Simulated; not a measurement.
# Calculated with an electronic-structure code: Sr2FeMoO6, settings compared

Input:

```yaml
crystal:
  lattice:
    - [0.0, 5.640894, 0.0]
    - [5.640894, 0.0, 0.0]
    - [2.820447, 2.820447, -4.00209]
  atoms:
    - { symbol: Sr, position: [0.75, 0.25, 0.5] }
    - { symbol: Sr, position: [0.25, 0.75, 0.5] }
    - { symbol: Mo, position: [0.5, 0.5, 0.0] }
    - { symbol: Fe, position: [0.0, 0.0, 0.0] }
    - { symbol: O, position: [0.235, 0.235, 0.53] }
    - { symbol: O, position: [0.765, 0.765, 0.47] }
    - { symbol: O, position: [0.248, 0.248, 0.0] }
    - { symbol: O, position: [0.248, 0.752, 0.0] }
    - { symbol: O, position: [0.752, 0.752, 0.0] }
    - { symbol: O, position: [0.752, 0.248, 0.0] }
  symmetry: { tolerance: 0.0003 }
kpoints:
  mp_grid: { grid: [5, 5, 5], shift: [0, 0, 0] }
magnetization:
  spin_polarized: false
scf:
  occupations: { method: gaussian, width: 0.0902 }
hamiltonian:
  pseudopotentials: { kind: paw }
  xc: pbesol
total_charge: 2
basis:
  ecutwfc: 420
output:
  forces: true
  stress: true
  eigenvalues: true
```

Launch command:

```bash
dft run input.yaml --threads 1 --pin off --max-ram 2560MiB --backend cpu --events-out ev --progress --plain --runs-dir out
```

Origin of the cell: a database entry, scaled a little.

Output of this run (shortened):

```
Pseudopotentials: kind: paw
Pseudopotential: Sr, paw, valence charge 10, recommended cutoff 420 eV (normal), Sr.paw
Pseudopotential: Mo, paw, valence charge 14, recommended cutoff 420 eV (normal), Mo.paw
Pseudopotential: Fe, paw, valence charge 16, recommended cutoff 420 eV (normal), Fe.paw
Pseudopotential: O, paw, valence charge 6, recommended cutoff 420 eV (normal), O.paw
Functional definition: PBEsol
  exchange = pbesol_x
  correlation = pbesol_c
Crystal: 10 atoms, lattice volume = 127.345 Å³
Basis set: ecut = 420 eV, 2445 PW (Γ), exchange–correlation on 80×80×80 points (8 copies of the dense FFT grid, shifted against one another)
Bands: 52, of which v1, the nominal top of the filled ones, is band 42 counted from 1 (41 counted from 0)
Symmetry: 16 space group operations
Space group: I4/mmm (ITA 139), of the structure as read, at distance tolerance 1.5e-3 Å
k-points: 18 of 125
[… 12 lines left out …]
Initial density: superposition of atomic densities (neutral atoms scaled as one to the charged cell's electrons: chi_scale 0, normalization atom), corrected by the library's trained network
Functional: x = pbesol(κ = 0.804, μ = 0.123457), c = pbesol(β = 0.046)
SCF iter   1: F=—  HF=-19727.337685 eV  Δρ=2.34e-1  dr2=7.17e1
SCF iter   2: F=—  HF=-19723.626173 eV  Δρ=2.22e-2  dr2=8.77e-1  defer=70
SCF iter   3: F=—  HF=-19723.487470 eV  Δρ=1.22e-2  dr2=3.29e-1  defer=70
SCF iter   4: F=—  HF=-19723.484497 eV  Δρ=4.59e-3  dr2=1.88e-2  defer=70
SCF iter   5: F=—  HF=-19723.486559 eV  Δρ=5.08e-3  dr2=1.08e-2  defer=70
SCF iter   6: F=—  HF=-19723.484908 eV  Δρ=1.11e-3  dr2=8.79e-4  defer=70
SCF iter   7: F=—  HF=-19723.485130 eV  Δρ=3.94e-4  dr2=2.72e-4  defer=70
SCF iter   8: F=—  HF=-19723.485200 eV  Δρ=1.57e-4  dr2=3.80e-5  defer=70
SCF iter   9: F=—  HF=-19723.485216 eV  Δρ=4.06e-5  dr2=2.59e-6  defer=70
SCF iter  10: F=—  HF=-19723.485216 eV  Δρ=8.29e-6  dr2=1.91e-7  defer=70
SCF iter  11: F=-19723.485216 eV  HF=-19723.485216 eV  Δρ=2.73e-6  dr2=1.40e-8
SCF 1 converged in 11 iterations: F = -19723.485216 eV  dr2 = 1.40e-8
SCF converged after 11 iterations
Free energy (F): -19723.485216 eV
Harris-Foulkes:  -19723.485216 eV  (|F-HF|=1.70e-9)
Internal energy: -19723.442096 eV  (E = F + TS)
E sigma→0 (E₀):  -19723.463656 eV
Entropy (-TS):   -0.043120 eV (-4.312 meV/atom)
Fermi energy:    9.421436 eV
--- Per-component energies (eV) ---
  E_band       = -663.016192
  E_kinetic    = 2262.173993
  E_local      = -7240.443117  (includes V_loc(G=0)·N_el)
  E_nonlocal   = 1038.895153
  E_hartree    = 2609.117152
  E_xc         = -1053.441073
  E_vxc        = -1229.150427  (∫ρ·V_xc dr)
  E_paw        = -10663.011867  (= ΣΔE_a)
  E_vpaw       = -712.740383  (= ΣTr[D̂ρ^β])
  E_aug_tail   = 0.015108  (compensation charges beyond the density's cutoff)
  E_ewald      = -6677.616368
  E_core_change = 0.868923  (= ΣΔE_core)
  E_smearing   = -0.043120  (= −TS)
  E_deformation_potential = 38.422745  (in the stress; not in F)
  Σ components = -19723.485216   (vs F -19723.485216, Δ=0.00e0)
--- Forces (eV/Å), atoms counted from 1 ---
  atom   1  Sr     0.000000     0.000000     0.000000
[… 4 lines left out …]
  atom   6  O      0.000000     0.000000    -1.557901
  atom   7  O      0.775682     0.775682     0.000000
  atom   8  O     -0.775682     0.775682     0.000000
  atom   9  O     -0.775682    -0.775682     0.000000
  atom  10  O      0.775682    -0.775682     0.000000
  max |Σ_I F_I| component: 2.22e-16 eV/Å
--- Stress (GPa, compression-positive) ---
      -11.416744       0.000000       0.000000
        0.000000     -11.416744       0.000000
        0.000000       0.000000     -11.194042
  P = ⅓ Tr σ = -11.3425 GPa (-113.425 kbar)
```

The same input was run again with these changes:

1. `hamiltonian.xc` pbesol → lda
2. `accuracy` default → medium
3. `kpoints.mp_grid.shift` [0, 0, 0] → [0.5, 0.5, 0.5]; `scf.lower_state_search` default → "off"
4. `scf.lower_state_search` default → "off"; `scf.initial_density.chi_scale` default → 0.0; `hamiltonian.pseudopotentials` { kind: paw } → { kind: paw, source: jth }

| run | end | SCF iterations | P (GPa) | max force component (eV/Å) | moment (μB) | ΔE(σ→0) (meV/atom) |
| --- | --- | --- | --- | --- | --- | --- |
| base | converged | 11 | – | 1.558 | – | 0 |
| 1 | converged | 11 | – | 1.473 | – | – |
| 2 | converged | 11 | – | 1.558 | – | 0.00 |
| 3 | converged | 12 | – | 1.578 | – | -0.72 |
| 4 | input refused | 0 | – | – | – | – |

Energies are compared only where functional, datasets, charge and starting cell are the same.

Caveats of the base run: charged cell with a uniform background, whose pressure depends on convention; no spin polarisation, so a magnetic state may lie lower; the k mesh is coarse if the cell is a metal.

Run 3: the k mesh keeps only part of the crystal's symmetry.

Time of the base run: 10 s on 1 thread of Arm Neoverse V1, with other jobs on the host, peak memory 0.45 GiB, from the program's own first density.
